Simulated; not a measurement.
Crystal: GeSe.

```xyz
2
Lattice="0.0000 2.8085 2.8085 2.8085 0.0000 2.8085 2.8085 2.8085 0.0000" Properties=species:S:1:pos:R:3 pbc="T T T"
Se    2.8085    2.8085    2.8085
Ge    0.0000    0.0000    0.0000
```

Measurements of this composition are mostly on another form, of space group No. 62.

```yaml
Program: an electronic-structure code
Task: relaxation of cell and atoms
Functional: revPBE
Potentials_or_basis: built-in PAW
Cutoff: "420 eV (not typed: the program's choice for these potentials)"
k_mesh: 8 × 8 × 8
Occupations: fermi-dirac, width 0.05 eV
Spin: no spin polarisation
```

At the start: volume 22.15 Å³/atom.

**Question.** Where does the relaxation end?

**Answer.** It ends after 5 steps and the volume is 23.21 Å³/atom (+4.8 %); space group Fm-3m (No. 225, to 0.05 Å).

The path:
```
step  energy change (eV)  largest force (eV/Å)  volume (Å³)
   1              0.0000                0.0000        44.30
   2             -0.0127                0.0000        47.53
   3             -0.0171                0.0000        46.49
   4             -0.0171                0.0000        46.41
   5             -0.0173                0.0000        46.41
```

Final structure:
```
Se Ge
1.0
     0.00000    2.85237    2.85237
     2.85237    0.00000    2.85237
     2.85237    2.85237    0.00000
Se Ge
1 1
Cartesian
  2.8524 2.8524 2.8524
  0.0000 0.0000 0.0000
```

Caveat: the plane-wave basis is chosen anew once the cell has moved, so the energies of steps on either side of that aren't comparable; the PAW data sets come from PBE, with cores solved anew for the run's functional, which leaves a small shift of forces and pressure.

Timing: the revPBE cell relaxation behind this (2 atoms in its input) needed 2.5 s on 2 threads of Intel Xeon 6975P-C (Granite Rapids), with a peak memory of 0.39 GiB. Launch command: `dft run input.yaml --threads 2 --pin off --max-ram 5632MiB --backend cpu --events-out ev --progress --plain --runs-dir out`. The host was shared with other jobs. The program was a development build.
